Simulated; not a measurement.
Turning moments in SrFe₂As₂

The cell (5 atoms) is SrFe₂As₂ in the coordinates of a database entry, unrelaxed (space group I4/mmm). Forces or pressure are large there, so the entry is far from the computed equilibrium and may be faulty or of a sample under other conditions. Source: COD entry 9016374; the sample's temperature and pressure aren't taken into account, and it need not be the stable phase.

```yaml
crystal:
  lattice:
    - [-1.96215, 1.96215, 6.18220]
    - [1.96215, -1.96215, 6.18220]
    - [1.96215, 1.96215, -6.18220]
  atoms:
    - { symbol: Sr, position: [0.00000, 0.00000, 0.00000] }
    - { symbol: Fe, position: [0.25000, 0.75000, 0.50000] }
    - { symbol: Fe, position: [0.75000, 0.25000, 0.50000] }
    - { symbol: As, position: [0.36000, 0.36000, 0.00000] }
    - { symbol: As, position: [0.64000, 0.64000, 0.00000] }
```

Site labels below count the atoms in this order, from 1.

Method: development build ahead of 0.2.0, DFT, LDA, PAW, plane waves, scalar-relativistic.

```
Plane-wave cutoff : 420 eV
k-point mesh      : 4×4×5 (Γ-centred)
Occupations       : Gaussian smearing, 0.1 eV
```

The total moment includes the space between the atomic spheres.

The mesh is too coarse to rank close states of a metal with certainty: differences of some tens of meV/atom may change, at times in sign. The mesh has less symmetry than the lattice, which lowers the symmetry of the run.

Spins are non-collinear; moments are vectors (x, y, z) in μB. Without spin–orbit coupling a common rotation of all moments costs nothing, so only their relative directions matter.

A converged state need not be the lowest one of the cell; “lowest” counts the 8 runs made.

The run was started with:
```sh
dft run input.yaml --threads 4 --pin off --max-ram 9216MiB --backend cpu --events-out ev --progress --plain --runs-dir out
```

Machine: 4 threads of Arm Neoverse V2 (shared host).

A converged run took 26 to 69 s.

| starting vectors | settings | outcome | final moments | F − F(lowest) (meV/atom) |
| --- | --- | --- | --- | --- |
| Fe2 (0.00, 0.00, 4.00), Fe3 (0.00, 0.00, 4.00) | parallel moments along z | converged in 40 iterations | Fe2 (0.00, 0.00, 0.38), Fe3 (0.00, 0.00, 0.38) μB (all parallel), no gap | 7.0 |
| Fe2 (0.00, 0.00, 4.00), Fe3 (0.00, 0.00, -4.00) | opposed moments +- along z | converged in 22 iterations | Fe2 (0.00, 0.00, 1.34), Fe3 (0.00, 0.00, -1.34) μB (collinear, opposed), no gap | 0.0 |
| Fe2 (0.00, 0.00, 4.00), Fe3 (4.00, 0.00, 0.00) | two moments 90 degrees apart | converged in 31 iterations | Fe2 (-0.95, 0.00, 0.95), Fe3 (0.95, 0.00, -0.95) μB (collinear, opposed), no gap | 0.0 |
| Fe2 (-1.66, 3.40, -1.30), Fe3 (2.21, -1.52, 2.97) | moments in random directions | converged in 25 iterations | Fe2 (-0.69, 0.87, -0.76), Fe3 (0.69, -0.87, 0.76) μB (collinear, opposed), no gap | 0.0 |
| Fe2 (0.70, 0.00, 3.94), Fe3 (0.70, 0.00, -3.94) | moments +- canted by 10 degrees | converged in 28 iterations | Fe2 (0.00, 0.00, 1.34), Fe3 (0.00, 0.00, -1.34) μB (collinear, opposed), no gap | 0.0 |
| Fe2 (-1.32, -3.46, 1.51), Fe3 (-1.24, -1.18, 3.61) | moments in random directions | converged in 39 iterations | Fe2 (-0.04, -0.99, -0.91), Fe3 (0.04, 0.99, 0.91) μB (collinear, opposed), no gap | 0.0 |
| Fe2 (2.00, 0.00, 3.46), Fe3 (-2.00, 0.00, 3.46) | parallel moments fanned out by 30 degrees | converged in 35 iterations | Fe2 (1.34, 0.00, 0.00), Fe3 (-1.34, 0.00, 0.00) μB (collinear, opposed), no gap | 0.0 |
| Fe2 (-1.43, -1.91, -3.21), Fe3 (3.10, 2.49, 0.43) | moments in random directions, preconditioner LDOS | converged in 22 iterations | Fe2 (-0.84, -0.81, -0.67), Fe3 (0.84, 0.81, 0.67) μB (collinear, opposed), no gap | 0.0 |

The ends span 7.0 meV/atom.
